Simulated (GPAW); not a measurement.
Runs of GPAW 26.7.0 on AlN. Symmetry: P6_3mc, No. 186, hexagonal system. Conventional cell: a = 3.113 Å, b = 3.113 Å, c = 4.981 Å, α = 90.00°, β = 90.00°, γ = 120.00°. Al (site symmetry 3m) is surrounded by 4 N at 1.89 Å. N (site symmetry 3m) is surrounded by 4 Al at 1.89 Å. 

```tsv
task	level	potentials or basis	cell	k mesh	cutoff (eV)	smearing	eigensolver	maxiter	optimizer	fmax	max steps	mesh quality	gap on the mesh (eV)	pressure (GPa)	relaxed volume (Å³/atom)	largest force (eV/Å)
relaxation of cell and atoms	TPSS+D4	GPAW PAW data sets (gpaw-data 1.2.1), pw	relaxed	7 × 7 × 4	800	fermi-dirac 0.05 eV	davidson	150	LBFGS	0.02 eV/Å	100	not flagged	4.29	0.0	10.29	0.01
band structure	vdW-DF	GPAW PAW data sets (gpaw-data 1.2.1), pw	as given	7 × 7 × 4	800	fermi-dirac 0.05 eV	-	150	-	-	-	not flagged	4.55	-	-	(c)
relaxation of cell and atoms	TASK	GPAW PAW data sets (gpaw-data 1.2.1), pw	relaxed	7 × 7 × 4	800	fermi-dirac 0.05 eV	-	150	LBFGS	0.05 eV/Å	40	not flagged	5.41	-0.1	10.94	0.03
relaxation of cell and atoms	PBEint	PAW data sets generated in the run's folder for this functional, pw	relaxed	7 × 7 × 4	800	fermi-dirac 0.05 eV	-	150	FIRE	0.01 eV/Å	40	not flagged	3.98	0.1	10.60	-
band structure	M06-L	GPAW PAW data sets (gpaw-data 1.2.1), pw	as given	7 × 7 × 4	800	fermi-dirac 0.05 eV	-	150	-	-	-	not flagged	(a)	-4.1	-	0.11
single point	LDA	PAW data sets generated in the run's folder for this functional, pw	volume scaled by 1.04	8 × 8 × 4	650	fermi-dirac 0.05 eV	-	80	-	-	-	not flagged	3.92	(b)	-	0.09
```

Alike in all rows: no spin polarisation.

**Question.** Fill in the values left out.

**Answer.** (a) 4.30; (b) -14.6; (c) 0.13.

Caveats: the PAW data sets were made with another functional, which shifts forces and pressure a little (some runs); the real-space grid changes only in steps as the cell moves (some runs); the cutoff is short for stress and forces, so pressures can be off by a GPa or more (some runs).

Runs at the PBE level aren't shown here.

Wall-clock times with 4 atoms in the input: LDA single point, 15 s; vdW-DF band structure, 2.6 min; PBEint cell relaxation, 6.3 min; TASK cell relaxation, 9.2 min; M06-L band structure, 12 min; TPSS+D4 cell relaxation, 32 min. They ran on one thread of various Arm Neoverse and Intel Xeon processors. The times give a sense of scale, and aren't a controlled comparison. The hosts were shared with other jobs, which can slow a run.
